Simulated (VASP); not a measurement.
A run of VASP 6.6.1:

Contents of INCAR:

```
  PREC = Accurate
  ENCUT = 520
  EDIFF = 1E-6
  ISMEAR = -1
  SIGMA = 0.05
  LREAL = F
  LASPH = T
  NELM = 150
  ALGO = Normal
  ISIF = 2
  LWAVE = F
  LCHARG = F
  ISPIN = 2
  MAGMOM = 1 1 0
  LORBIT = 11
  LMAXMIX = 4
  GGA = PE
  NBANDS = 26
```

The input KPOINTS:

```
Automatic mesh
0
Gamma
  8 8 4
```

The input POSCAR:

```
Ti2O
1.0
    2.9193980200      0.0000000000      0.0000000000
   -1.4596990100      2.5282728500      0.0000000000
    0.0000000000      0.0000000000      4.7130000000
Ti O
2 1
Direct
    0.6666666700      0.3333333300      0.2787400000
    0.3333333300      0.6666666700      0.7212600000
    0.0000000000      0.0000000000      0.0000000000
```

Potentials or basis: VASP PAW PBE potentials, release 64 (Ti_sv, O).

Command:

```bash
$ cat potpaw_PBE.64/Ti_sv/POTCAR potpaw_PBE.64/O/POTCAR > POTCAR
$ mpirun -np 1 vasp_std > vasp.out
```

Hardware: 1 thread of Intel(R) Xeon(R) Platinum 8488C (Sapphire Rapids), with other jobs on the host.

Task: Estimate the wall time of this run.

Result: Wall time 36 s on 1 thread of Intel(R) Xeon(R) Platinum 8488C (Sapphire Rapids), on a shared host, peak memory 0.19 GiB. Counts: scf iterations 15, k points 35.
